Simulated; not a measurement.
# GaN (P-1): relaxation of the atoms with LDA

Aim: the relaxation of the atoms of GaN with LDA.

Everything below comes from runs of the program. Logs are shortened: lines on timing, memory, paths and dates and some standing lists are left out, and cuts for length are marked.

## (1) The cell of the first run

The typed cell holds 2 atoms: a = 3.037 Å, b = 3.044 Å, c = 2.953 Å, α = 59.65°, β = 60.37°, γ = 61.17°.

The cell comes from a database or a generator and needn't be the stable form of this composition.

## (2) Relaxation of the atoms, LDA, spin-orbit coupling, no magnetisation (cell strained at random at fixed volume)

File input.yaml:

```yaml
crystal:
  lattice:
    - [-0.038553, 2.144344, 2.150329]
    - [2.16162, -0.030708, 2.142484]
    - [2.10078, 2.075659, 0.030132]
  atoms:
    - { symbol: Ga, position: [0.0, 0.0, 0.0] }
    - { symbol: "N", position: [0.5, 0.5, 0.5] }
kpoints:
  mp_grid: { grid: [8, 8, 8] }
scf:
  occupations: { method: gaussian, width: 0.05 }
hamiltonian:
  xc: lda
  pseudopotentials: { kind: all_electron, lapw: { basis_error: 0.001 } }
magnetization:
  noncollinear: true
  spin_orbit: true
output:
  forces: true
  stress: true
relax:
  f_tol: 0.005
  max_steps: 60
```

Potentials or basis: all-electron LAPW, relativistic spinors.

Command:

```
$ dft run input.yaml --threads 1 --pin off --max-ram 3072MiB --backend cpu --events-out ev --progress --plain --runs-dir out
```

Output:

```text
Warning: RAYON_NUM_THREADS=1 ignored (pool sized by the plan → 1); use --threads N
The last accepted step is kept in <dir> (removed where the run ends without a failure and the disk answers)
LAPW: plane waves up to 9.917 Å⁻¹, error target 1.0e-3 eV per atom; Dirac's equation on spinors; N in spheres of 0.912 Å, 7 of its electrons in bands; Ga in spheres of 1.151 Å, 21 of its electrons in bands (how accurate: hamiltonian.pseudopotentials.lapw.basis_error, Limitations)
Engine: dft, x86_64-unknown-linux-gnu
Pseudopotentials: kind: all_electron
Pseudopotential: Ga, LAPW, valence charge 21, lapw/all_electron/dirac/gaussian/Ga, Dirac's equation, gaussian nucleus
Pseudopotential: N, LAPW, valence charge 7, lapw/all_electron/dirac/gaussian/N, Dirac's equation, gaussian nucleus
Functional definition: SPW92
  exchange = slater_x
  correlation = pw_c
non-collinear run that drives no moment, with spin-orbit: no starting moment large enough to seed its density (crystal.atoms[].spin), no starting occupations that ask for one, no magnetisation constraint and no magnetic field, so the semilocal B_xc is pinned to zero
Crystal: 2 atoms, lattice volume = 19.470 Å³
Basis set: ecut = 374.6688550098886 eV, 329 PW (Γ), exchange–correlation at level 2
Bands: 36, of which v1, the nominal top of the filled ones, is band 28 counted from 1 (27 counted from 0)
Symmetry: 2 space group operations + 2 with time reversal
Magnetic group: BNS 2.5 (UNI 5), of the structure as read, at distance tolerance 2.7e-5 Å
k-points: 260 of 512
Non-local potential: Ga, projectors of the file, none
Non-local potential: N, projectors of the file, none
Initial density: superposition of atomic densities (chi_scale 0.1, normalization cell, long waves kept (reshape's long-wave potential 0.00 eV rms))
Initial wavefunctions: plane waves of lowest kinetic energy (no species holds an atomic orbital)
Functional: x = slater, c = lda
iter 1 solved again at ethr=1.46e-2 eV; its pass at ethr=1.00e-1 eV (dr2=4.08e0 eV) is discarded
SCF iter   1: F=—  HF=-54308.205300 eV  |F-HF|=—  |Δ(HF+E_count)|=         —  Δρ=1.32e-1  dr2=4.08e0  dr2_m=0.00e0 (ungated)  ethr=1.46e-2  |M|=0.00e0 ∫|m|=0.00e0 μB  β_m=0.30  ⟨swp⟩=2.0  Hψ=60444  notcnv=0
preconditioner: auto → none  [insulator: Δε(μ)=2.521 eV  Ē_g=18.186 eV  σ=0.050 eV  W_gap=1.00  n_scr=8 (ndim 8)  ℏωp=35.7 eV  f_vac=0.000  D(μ)=0.00/eV (n_scr^D=0)  ε∞_Penn≈4.9]
iter 2 solved again at ethr=7.37e-4 eV; its pass at ethr=1.46e-2 eV (dr2=2.06e-1 eV) is discarded
SCF iter   2: F=—  HF=-54306.521997 eV  |F-HF|=—  |Δ(HF+E_count)|=    1.68e0  Δρ=3.11e-2  dr2=2.06e-1  dr2_m=0.00e0 (ungated)  ethr=7.37e-4  |M|=0.00e0 ∫|m|=0.00e0 μB  β_m=0.32  ⟨swp⟩=2.0  Hψ=48354  notcnv=0
SCF iter   3: F=—  HF=-54306.459598 eV  |F-HF|=—  |Δ(HF+E_count)|=   6.24e-2  Δρ=1.47e-2  dr2=3.40e-2  dr2_m=0.00e0 (ungated)  ethr=7.35e-4  |M|=0.00e0 ∫|m|=0.00e0 μB  β_m=0.49  ⟨swp⟩=2.0  Hψ=28080  notcnv=0
SCF iter   4: F=—  HF=-54306.442575 eV  |F-HF|=—  |Δ(HF+E_count)|=   1.70e-2  Δρ=3.06e-3  dr2=1.29e-3  dr2_m=0.00e0 (ungated)  ethr=1.21e-4  |M|=0.00e0 ∫|m|=0.00e0 μB  β_m=0.47  ⟨swp⟩=2.0  Hψ=27416  notcnv=0
SCF iter   5: F=—  HF=-54306.441376 eV  |F-HF|=—  |Δ(HF+E_count)|=   1.20e-3  Δρ=6.36e-4  dr2=4.76e-5  dr2_m=0.00e0 (ungated)  ethr=4.61e-6  |M|=0.00e0 ∫|m|=0.00e0 μB  β_m=0.66  ⟨swp⟩=2.0  Hψ=26008  notcnv=0
SCF iter   6: F=—  HF=-54306.441369 eV  |F-HF|=—  |Δ(HF+E_count)|=   6.42e-6  Δρ=9.76e-5  dr2=2.19e-6  dr2_m=0.00e0 (ungated)  ethr=1.70e-7  |M|=0.00e0 ∫|m|=0.00e0 μB  β_m=0.71  ⟨swp⟩=2.0  Hψ=26008  notcnv=0
SCF iter   7: F=-54306.441368 eV  HF=-54306.441368 eV  |F-HF|=1.03e-9  |Δ(HF+E_count)|=   9.62e-7  Δρ=8.93e-6  dr2=6.17e-9  dr2_m=0.00e0 (ungated)  ethr=7.84e-9  |M|=0.00e0 ∫|m|=0.00e0 μB  ⟨swp⟩=2.0  Hψ=26008  notcnv=0
SCF 1 converged in 7 iterations: F = -54306.441368 eV  dr2 = 6.17e-9
relax step   1: F+E_penalty+E_count = -54306.44136817 eV  Δ(F+E_penalty+E_count) = +0.000e0 eV  max|allowed force component| = 0.000e0 eV/Å  Δτ_max = 0.0000 Å  (7 SCF iters, accepted)
SCF converged after 7 iterations
Magnetization: |M| = 0.0000 μB,  M = (+0.0000, +0.0000, +0.0000) μB
Absolute magnetization: 0.0000 μB (∫|m|)
  site 0: m = (+0.0000, +0.0000, +0.0000) μB, |m| = 0.0000 μB  (R = 1.15 Å)
  site 1: m = (+0.0000, +0.0000, +0.0000) μB, |m| = 0.0000 μB  (R = 0.91 Å)
Free energy (F): -54306.441368 eV
Harris-Foulkes:  -54306.441368 eV  (|F-HF|=1.03e-9)
Internal energy: -54306.441064 eV  (E = F + TS)
E sigma→0 (E₀):  -54306.441216 eV
Entropy (-TS):   -0.000305 eV (-0.152 meV/atom)
Fermi energy:    14.542132 eV
--- Per-component energies (eV) ---
  E_band       = -1374.813658
  E_kinetic    = 55321.208959
  E_xc         = -2160.815744
  E_electrostatic = -107466.834278  (all electrons and nuclei)
  E_smearing   = -0.000305  (= −TS)
  E_closure    = 0.000000  (closes the sum)
  E_atoms      = -54293.427122  (free atoms, spherical and without spin; not in F)
  Σ components = -54306.441368   (vs F -54306.441368, Δ=0.00e0)
  Basis errors (estimates in eV, not in F): energy 3.8e-4 per atom: plane waves 3.4e-4 (1.9e-4 summed), levels above the bands 0.0e0, relativity 4.0e-9, radial functions 4.1e-5, core shells 1.1e-10; eigenvalues (radial functions only) 8.8e-6; not estimated: angular momenta, meshes, grids; target (lapw.basis_error) 1.0e-3; muffin-tin radii N 0.912 Å, Ga 1.151 Å
--- Forces (eV/Å), atoms counted from 1 ---
  atom   1  Ga     0.00000000     0.00000000     0.00000000
  atom   2  N      0.00000000     0.00000000     0.00000000
  max |Σ_I F_I| component: 0.00e0 eV/Å
--- Stress (GPa, compression-positive) ---
      -13.656795       9.259258      -1.913226
        9.259258     -12.342566      -3.670894
       -1.913226      -3.670894     -13.265110
  P = ⅓ Tr σ = -13.0882 GPa (-130.882 kbar)
--- Relaxed structure (1 steps of the walk, 1 accepted, 0 SCFs on fresh bases) ---
  F+E_penalty+E_count = -54306.44136817 eV   max|allowed force component| = 0.000e0 eV/Å
  atoms:
    - { symbol: Ga, position: [0.0, 0.0, 0.0] }
    - { symbol: N, position: [0.49999999999999994, 0.5000000000000002, 0.4999999999999999] }
```

Wall time 4.9 min (1 thread of Intel Xeon at 2.70GHz, shared host); peak memory 1 GiB.

Results:

| Quantity | Value |
| --- | --- |
| Free energy | -54306.4414 eV |
| Pressure after relaxing | -13.1 GPa |

Final structure:
```yaml
crystal:
  lattice:
    - [-0.03855, 2.14434, 2.15033]
    - [2.16162, -0.03071, 2.14248]
    - [2.10078, 2.07566, 0.03013]
  atoms:
    - { symbol: Ga, position: [0.00000, 0.00000, 0.00000] }
    - { symbol: N, position: [0.50000, 0.50000, 0.50000] }
```

Caveat: the k mesh is thin for a metal, which can move the energy by tens of meV per atom; the relaxation stopped at its first step, so nothing moved.
